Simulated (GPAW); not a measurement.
Runs of GPAW 26.7.0 on InAs. Symmetry: P6_3mc, No. 186, hexagonal system. The conventional cell has a = 4.311 Å, b = 4.311 Å, c = 7.089 Å, α = 90.00°, β = 90.00°, γ = 120.00°. In (site symmetry 3m) has 4 As at 2.64 to 2.65 Å as nearest neighbours. Around As (site symmetry 3m) lie 4 In at 2.64 to 2.65 Å. Measurements of this composition are mostly on another form, of space group No. 216.

| task | level | potentials or basis | spin | cell | band path | band points | spin axis theta (degrees) | spin axis phi (degrees) | soc after scf | gap on the mesh (eV) | pressure (GPa) | largest force (eV/Å) |
| --- | --- | --- | --- | --- | --- | --- | --- | --- | --- | --- | --- | --- |
| band structure | AM05 | PAW data sets generated in the run's folder for this functional, pw | SOC, no magnetisation | as given | GMKGALHA,LM,KH | 80 | 90 | 45 | second variation | 0.06 | (a) | 0.01 |
| band structure | vdW-DF-cx | GPAW PAW data sets (gpaw-data 1.2.1), pw | SOC, no magnetisation | as given | GMKGALHA,LM,KH | 100 | 90 | 0 | second variation | 0.06 | - | 0.03 |
| relaxation of cell and atoms | BLYP | PAW data sets generated in the run's folder for this functional, pw | off | relaxed to -1 GPa | - | - | - | - | - | none | -1.0 | - |
| relaxation of cell and atoms | OLYP | PAW data sets generated in the run's folder for this functional, pw | off | relaxed | - | - | - | - | - | none | 0.0 | - |
| relaxation of cell and atoms | AM05 | PAW data sets generated in the run's folder for this functional, pw | off | relaxed to 1 GPa | - | - | - | - | - | none | 1.0 | - |

Alike in all rows: k mesh 5 × 5 × 3; cutoff (eV) 600; smearing fermi-dirac 0.05 eV.

Problem. Fill in the values left out.

Solution. (a) -0.4.

Caveats: the real-space grid changes only in steps as the cell moves (some runs); this crystal is a semiconductor, whose small gap the functional closes, so the metal is an error of the method (some runs); spin-orbit coupling was added after a scalar SCF, so levels and gaps hold it while energy, forces, pressure and moments don't (some runs); this program's spin-orbit splittings come out too wide for heavy elements (some runs); the PAW data sets were made with another functional, which shifts forces and pressure a little (some runs).

A k mesh can miss the band edges, and rows without SOC leave out spin-orbit coupling on As, In.

A gap of «none» marks a metal or a gap under the smearing width.

Runs at the PBE level aren't shown here.

Wall time of the runs with 4 atoms in the input: AM05 band structure, 3 min; vdW-DF-cx band structure, 3.5 min; BLYP cell relaxation, 4.5 min; OLYP cell relaxation, 5.9 min; AM05 cell relaxation, 6 min. They ran on one thread of Arm Neoverse V1. Each time covers all that its run computed. The hosts were shared, so the times are rough.
